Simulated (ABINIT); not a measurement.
Crystal: TaC.

```xyz
2
Lattice="0.0000 2.2230 2.2230 2.2230 0.0000 2.2230 2.2230 2.2230 0.0000" Properties=species:S:1:pos:R:3 pbc="T T T"
Ta    0.0000    0.0000    0.0000
C     2.2230    2.2230    2.2230
```

Base run:

- Program: ABINIT 10.8.3 (patched build)
- Functional: PBE
- Potentials or basis: JTH PAW PBE v2.0
- Cutoff: 517 eV
- k mesh: 8 × 8 × 8
- Occupations: fermi-dirac, width 0.05 eV
- Spin: no spin polarisation

Its results: band gap on the k mesh none (metal or under the smearing width); pressure 6.7 GPa.

Question: The run is repeated on the same cell with these changes: functional from PBE to r2SCAN; cutoff from 517 eV to 626 eV; fine-grid cutoff from 1034.03 eV to 1224.51 eV. What comes out?

Answer: Band gap on the k mesh none (metal or under the smearing width); pressure 5.1 GPa.

Caveats: the PAW data sets were made with another functional, which shifts forces and pressure a little (some runs).

Wall time of the runs with 2 atoms in the input: PBE single point, 18 s; r2SCAN single point, 61 s. They ran on one thread of Intel Xeon Platinum 8259CL (Skylake/Cascade Lake). The times give a sense of scale, and aren't a controlled comparison. The hosts were shared with other jobs, which can slow a run.
